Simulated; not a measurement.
Wanted: the native input for a run.

```yaml
Task: single point
Functional: PBE
Potentials_or_basis: built-in PAW
Cutoff: "420 eV (not typed: the program's choice for these potentials)"
k_mesh: 7 × 7 × 7
Occupations: fermi-dirac, width 0.05 eV
Spin: collinear spin, ferromagnetic start
Starting_moments: "[0.0, 6.0] μB"
Fixed_moment: 6 μB
```

MnAu:

```
Au Mn
1.0
     3.20776    0.00000    0.00000
     0.00000    3.20776    0.00000
     0.00000    0.00000    3.20776
Au Mn
1 1
Direct
  0.00000 0.00000 0.00000
  0.50000 0.50000 0.50000
```

The cell comes from a database or a generator and needn't be the stable form of this composition.

The input as run:

input.yaml

```yaml
crystal:
  lattice:
    - [3.20775807, 0.0, 0.0]
    - [0.0, 3.20775807, 0.0]
    - [0.0, 0.0, 3.20775807]
  atoms:
    - { symbol: Au, position: [0.0, 0.0, 0.0] }
    - { symbol: Mn, position: [0.5, 0.5, 0.5], spin: 6.0 }
hamiltonian:
  xc: pbe
  pseudopotentials: { kind: paw }
magnetization:
  spin_polarized: true
  initial_magnetization: 6.0
  spin_locking: { lock_magnetization: hard }
kpoints:
  mp_grid: { grid: [7, 7, 7] }
scf:
  occupations: { method: fermi_dirac, width: 0.05 }
  lower_state_search: "off"
output:
  forces: true
  stress: true
  eigenvalues: true
```

Potentials or basis: built-in PAW.

The run is started by

```bash
$ dft run input.yaml --threads 2 --pin off --max-ram 5632MiB --backend cpu --events-out ev --progress --plain --runs-dir out
```

Results of the run:

```
Pressure        : 19.5 GPa
Net moment      : 6.00 μB per cell
Absolute moment : 6.00 μB per cell
Site moments    : Au +0.61; Mn +4.66 μB
```

Caveat: the total moment is fixed, so each spin has its own Fermi level; the thresholds are loose for stress.

Run time: 2.2 s on 2 threads of Arm Neoverse V1 (shared host), peak memory 0.3 GiB.
